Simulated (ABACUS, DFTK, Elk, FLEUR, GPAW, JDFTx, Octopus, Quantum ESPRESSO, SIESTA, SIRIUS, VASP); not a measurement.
**PbF2: 12 runs at one level of theory**

```
Pb F
1.0
     0.00000    2.96366    2.96366
     2.96366    0.00000    2.96366
     2.96366    2.96366    0.00000
Pb F
1 2
Direct
  0.00000 0.00000 0.00000
  0.75000 0.75000 0.75000
  0.25000 0.25000 0.25000
```

Alike in all runs: task single point; functional PBEsol; k mesh 8 × 8 × 8; occupations fermi-dirac, width 0.05 eV; no spin polarisation; no spin-orbit coupling. Pressure is positive in compression and, in plane waves, holds the error of the finite cutoff.

| program and potentials | plane-wave cutoff (eV) | notes | band gap (eV) | pressure (GPa) |
| --- | --- | --- | --- | --- |
| SIRIUS, PseudoDojo 0.4.1 PBEsol standard (scalar relativistic) | 1152 | - | 4.32 | -1.03 |
| DFTK, PseudoDojo SR PBEsol 0.4.1 standard (PBEsol) | 1143 | - | 4.32 | -1.04 |
| Elk, all-electron APW+lo, large basis | - | - | 4.31 | - |
| SIRIUS, all-electron FP-LAPW, apw+lo standard | - | - | 4.32 | - |
| SIESTA, files PseudoDojo sr-pbesol-0.4.1-standard, DZP (energy shift 0.003 Ry; two zetas on semicore shells) | - | atomic basis | 4.25 | -0.93 |
| ABACUS, PseudoDojo NC SR 0.4.1 PBEsol standard, plane waves | 1143 | - | 4.32 | -1.05 |
| VASP, PBE PAW files F, Pb_d, 520 eV | 520 | potentials made for PBE | 4.30 | -1.30 |
| Octopus, pseudodojo_pbesol (PseudoDojo 0.4, PBEsol) | - | - | 4.32 | - |
| GPAW, PAW data sets generated for this functional | 800 | - | 4.23 | -2.47 |
| JDFTx, PseudoDojo-SR-PBEsol-0.4.1-standard with smoothed tails | 1143 | - | 4.32 | -1.04 |
| Quantum ESPRESSO, GBRV 1.5 PBEsol | 612 | - | ? | ? |
| FLEUR, all-electron, FLAPW | - | - | 4.31 | - |

Problem. Estimate from the other rows what the run with Quantum ESPRESSO, GBRV 1.5 PBEsol gave.

Solution. Band gap 4.31 eV; pressure -1.35 GPa. The other rows, which needn't bracket it: band gap 4.23 to 4.32; pressure -2.47 to -0.93.

Timing: PBEsol single point in GPAW, 34 s on one thread. The hosts were shared with other jobs, which can slow a run. Quantum ESPRESSO was version 7.5.
